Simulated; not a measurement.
**Bands of NbPd3**

```
Nb Pd
1.0
    -1.93500    1.93500    3.98000
     1.93500   -1.93500    3.98000
     1.93500    1.93500   -3.98000
Nb Pd
1 3
Direct
  0.00000 0.00000 0.00000
  0.75000 0.25000 0.50000
  0.25000 0.75000 0.50000
  0.50000 0.50000 0.00000
```

Atom numbers follow the list: Nb1, Pd2, Pd3, Pd4.

The geometry is COD entry 1522416, unchecked; take it as a test cell.

Spin polarisation is left out, and whether a magnetic state lies lower isn't shown here.

Method: DFT, LDA, all-electron LAPW, scalar-relativistic.

Numerical set-up: a Γ-centred 15×15×15 k mesh, Fermi–Dirac smearing of 0.03 eV, basis error target 0.5 meV/atom, no spin polarisation.

Points in fractions of the reciprocal vectors of this cell: Γ (0, 0, 0), X (0, 0, 0.5), P (0.25, 0.25, 0.25), N (0, 0.5, 0), M (0.5, 0.5, -0.5), S (0.309, 0.691, -0.309), S0 (-0.309, 0.309, 0.309). The path runs Γ–X–P–N–Γ–M–S–S0–Γ. Energies are in eV from the Fermi level; (×n) counts levels within 4 meV of each other, which need not be degenerate by symmetry.

Task: Metal or insulator at this level of theory?

Result: No gap opens: metallic or semimetallic.

Task: Tabulate bands 53 to 59, counted from the lowest band of the run, along the path.

Result: 
| k (1/Å) | point | band 53 | band 54 | band 55 | band 56 | band 57 | band 58 | band 59 |
| --- | --- | --- | --- | --- | --- | --- | --- | --- |
| 0.00 | Γ | -2.11 | -1.49 | -0.35 | 0.63 | 1.14 | 1.37 | 1.37 |
| 0.16 |  | -2.10 | -1.55 | -0.49 | 0.61 | 0.65 | 1.01 | 1.35 |
| 0.33 |  | -2.11 | -1.72 | -0.75 | -0.36 | 0.64 | 0.66 | 1.30 |
| 0.49 |  | -2.17 | -1.95 | -1.06 | -0.89 | 0.25 | 0.46 | 1.21 |
| 0.66 |  | -2.38 | -2.19 | -1.22 | -0.94 | -0.09 | 0.42 | 1.09 |
| 0.82 |  | -2.38 | -2.22 | -1.00 | -0.82 | -0.19 | 0.81 | 0.98 |
| 0.98 |  | -2.19 | -1.88 | -1.08 | -0.14 | 0.15 | 0.90 | 1.40 |
| 1.15 | X | -2.10 | -1.77 | -1.12 | 0.43 | 0.64 | 0.87 | 1.28 |
| 1.20 |  | -2.14 | -1.74 | -1.15 | 0.31 | 0.62 | 0.91 | 1.27 |
| 1.26 |  | -2.21 | -1.67 | -1.22 | 0.03 | 0.60 | 1.01 | 1.24 |
| 1.32 |  | -2.29 | -1.59 | -1.34 | -0.30 | 0.60 | 1.13 | 1.19 |
| 1.37 |  | -2.37 | -1.52 | -1.49 | -0.64 | 0.64 | 1.12 | 1.24 |
| 1.43 |  | -2.21 | -1.68 | -1.47 | -0.98 | 0.70 | 1.04 | 1.36 |
| 1.49 |  | -1.98 | -1.88 | -1.43 | -1.29 | 0.78 | 0.96 | 1.46 |
| 1.54 | P | -2.10 | -1.82 | -1.48 | -1.42 | 0.87 | 0.87 | 1.55 |
| 1.66 |  | -2.17 | -1.87 | -1.53 | -1.36 | 0.80 | 0.94 | 1.28 |
| 1.77 |  | -2.21 | -2.10 | -1.65 | -1.18 | 0.49 | 1.10 | 1.25 |
| 1.89 |  | -2.32 | -2.10 | -1.83 | -0.97 | 0.11 | 0.92 | 1.31 |
| 2.01 |  | -2.39 | -2.03 | -1.90 | -0.78 | -0.26 | 0.59 | 1.41 |
| 2.12 |  | -2.34 | -2.23 | -1.66 | -0.63 | -0.59 | 0.26 | 1.23 |
| 2.24 |  | -2.29 | -2.26 | -1.41 | -0.89 | -0.53 | -0.01 | 1.06 |
| 2.35 | N | -2.27 | -2.19 | -1.19 | -1.12 | -0.49 | -0.12 | 0.99 |
| 2.48 |  | -2.25 | -2.15 | -1.21 | -1.19 | -0.38 | 0.04 | 1.00 |
| 2.61 |  | -2.24 | -1.99 | -1.31 | -1.20 | -0.12 | 0.44 | 1.00 |
| 2.74 |  | -2.11 | -1.87 | -1.23 | -1.09 | 0.22 | 0.95 | 0.96 |
| 2.87 |  | -2.03 | -1.73 | -0.87 | -0.77 | 0.54 | 0.90 | 1.33 |
| 3.00 |  | -2.09 | -1.60 | -0.62 | -0.02 | 0.72 | 0.93 | 1.40 |
| 3.13 |  | -2.11 | -1.52 | -0.42 | 0.62 | 0.88 | 1.08 | 1.38 |
| 3.26 | Γ | -2.11 | -1.49 | -0.35 | 0.63 | 1.14 | 1.37 | 1.37 |
| 3.37 |  | -2.11 | -1.48 | -0.35 | 0.62 | 1.15 | 1.31 | 1.31 |
| 3.48 |  | -1.98 | -1.44 | -0.35 | 0.54 | 1.17 | 1.17 | 1.19 |
| 3.60 |  | -1.72 | -1.38 | -0.35 | 0.14 | 1.03 | 1.03 | 1.27 |
| 3.71 |  | -1.53 | -1.28 | -0.57 | -0.35 | 0.99 | 0.99 | 1.37 |
| 3.82 |  | -1.41 | -1.31 | -1.17 | -0.35 | 1.22 | 1.22 | 1.48 |
| 3.93 |  | -1.43 | -1.38 | -1.09 | -0.35 | 1.57 | 1.72 | 1.72 |
| 4.05 | M | -1.48 | -1.36 | -1.07 | -0.35 | 1.60 | 1.93 | 2.14 |
| 4.14 |  | -1.48 | -1.26 | -1.08 | -0.44 | 1.55 | 1.90 | 2.12 |
| 4.22 |  | -1.49 | -1.10 | -1.09 | -0.69 | 1.36 | 1.85 | 2.01 |
| 4.31 |  | -1.51 | -1.05 | -1.04 | -0.96 | 0.97 | 1.59 | 1.82 |
| 4.40 |  | -1.53 | -1.45 | -0.92 | -0.87 | 0.40 | 1.19 | 1.82 |
| 4.49 |  | -1.81 | -1.55 | -0.88 | -0.80 | -0.25 | 0.82 | 1.74 |
| 4.58 |  | -2.02 | -1.57 | -0.99 | -0.97 | -0.62 | 0.50 | 1.49 |
| 4.67 | S | -2.24 | -1.58 | -1.57 | -1.12 | -0.59 | 0.24 | 1.26 |
| 4.79 |  | -2.31 | -2.04 | -1.50 | -1.08 | -0.58 | 0.11 | 1.13 |
| 4.92 |  | -2.40 | -2.25 | -1.33 | -1.06 | -0.54 | -0.02 | 1.04 |
| 5.04 |  | -2.27 | -2.22 | -1.21 | -1.11 | -0.50 | -0.11 | 0.99 |
| 5.17 |  | -2.27 | -2.22 | -1.21 | -1.11 | -0.50 | -0.11 | 0.99 |
| 5.29 |  | -2.40 | -2.25 | -1.33 | -1.06 | -0.54 | -0.02 | 1.04 |
| 5.42 |  | -2.31 | -2.04 | -1.50 | -1.08 | -0.58 | 0.11 | 1.13 |
| 5.54 | S0 | -2.24 | -1.58 | -1.57 | -1.12 | -0.59 | 0.24 | 1.26 |
| 5.69 |  | -2.37 | -2.23 | -1.57 | -1.42 | -0.56 | 0.06 | 0.96 |
| 5.83 |  | -2.51 | -2.19 | -1.65 | -1.49 | -0.46 | 0.24 | 0.81 |
| 5.97 |  | -2.39 | -1.95 | -1.59 | -1.31 | -0.18 | 0.73 | 0.77 |
| 6.12 |  | -2.21 | -1.80 | -1.07 | -1.04 | 0.26 | 0.76 | 1.40 |
| 6.26 |  | -2.12 | -1.66 | -0.73 | -0.25 | 0.63 | 0.78 | 1.51 |
| 6.40 |  | -2.10 | -1.53 | -0.46 | 0.64 | 0.70 | 1.03 | 1.41 |
| 6.55 | Γ | -2.11 | -1.49 | -0.35 | 0.63 | 1.14 | 1.37 | 1.37 |

Time and hardware: the run behind this (4 atoms in its input) needed 11 min of wall time on one thread of Arm Neoverse V1, with a peak memory of 2.9 GiB. Launch command: `dft run input.yaml --threads 1 --pin off --max-ram 4096MiB --backend cpu --events-out ev --progress --plain --runs-dir out`. The host was shared, and the program was a development build.
